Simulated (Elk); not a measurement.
**Momentum density of BiPd (P6_3/mmc)**

```
Bi Pd
1.0
     4.23000    0.00000    0.00000
    -2.11500    3.66329    0.00000
     0.00000    0.00000    5.69000
Bi Pd
2 2
Direct
  0.33333 0.66667 0.25000
  0.66667 0.33333 0.75000
  0.00000 0.00000 0.00000
  0.00000 0.00000 0.50000
```

Level of theory, where no other is named: PBEsol, all-electron APW+lo in Elk 11.2.3 with local patches, scalar-relativistic. k mesh 6×6×4, Fermi-Dirac smearing of 0.027 eV, RKmax 7.5. Cell and positions are as listed in the database, not relaxed. This phase needn't be the one found at ambient conditions.

The momentum density of the 66 electrons in bands (cores left out) is summed up to 8 bohr⁻¹ and integrated over planes: J(p) = ∬ ρ(p) d²p⊥, in electrons a cell per bohr⁻¹, impulse approximation, no correlation correction.

Question: What are the directional profiles (Cartesian directions)?

Answer: 

| p (bohr⁻¹) | J[x] | J[y] | J[z] |
| --- | --- | --- | --- |
| 0.00 | 22.505 | 22.248 | 22.383 |
| 0.25 | 21.624 | 21.563 | 21.714 |
| 0.50 | 19.234 | 19.009 | 18.742 |
| 0.75 | 15.266 | 15.389 | 15.189 |
| 1.00 | 12.424 | 12.416 | 12.568 |
| 1.25 | 10.445 | 10.345 | 10.647 |
| 1.50 | 8.406 | 8.506 | 8.518 |
| 1.75 | 6.744 | 6.771 | 6.489 |
| 2.00 | 5.318 | 5.247 | 5.113 |
| 2.25 | 3.916 | 3.935 | 4.021 |
| 2.50 | 2.847 | 2.908 | 2.981 |
| 2.75 | 2.101 | 2.087 | 2.094 |
| 3.00 | 1.475 | 1.479 | 1.441 |
| 3.25 | 1.034 | 1.051 | 1.036 |
| 3.50 | 0.754 | 0.750 | 0.757 |
| 3.75 | 0.541 | 0.538 | 0.545 |
| 4.00 | 0.393 | 0.396 | 0.398 |

Question: How many electrons have |p| along the first direction under 4 bohr⁻¹?

Answer: Twice the area under J[x] is 61.79 (the cutoff trims the planes, and the coarse grid in p adds an error of a per cent or so) of 66; the rest lies at higher momentum, in the tails that orthogonality to the cores and any tightly bound shells give, or beyond the cutoff.

Caveats: coarse k mesh; no spin-orbit coupling on heavy atoms; this read-out of Elk was held against a second program or published values on a few crystals only; momentum cutoff trims the tails of tight shells; anisotropy of a metal carries mesh noise.

Timing: the Elk run behind this (4 atoms in its input, one SCF iteration) took 2.4 min of wall time on 2 threads of Arm Neoverse V1. Launch command: `OMP_NUM_THREADS=2 elk`. The host was shared with other jobs.
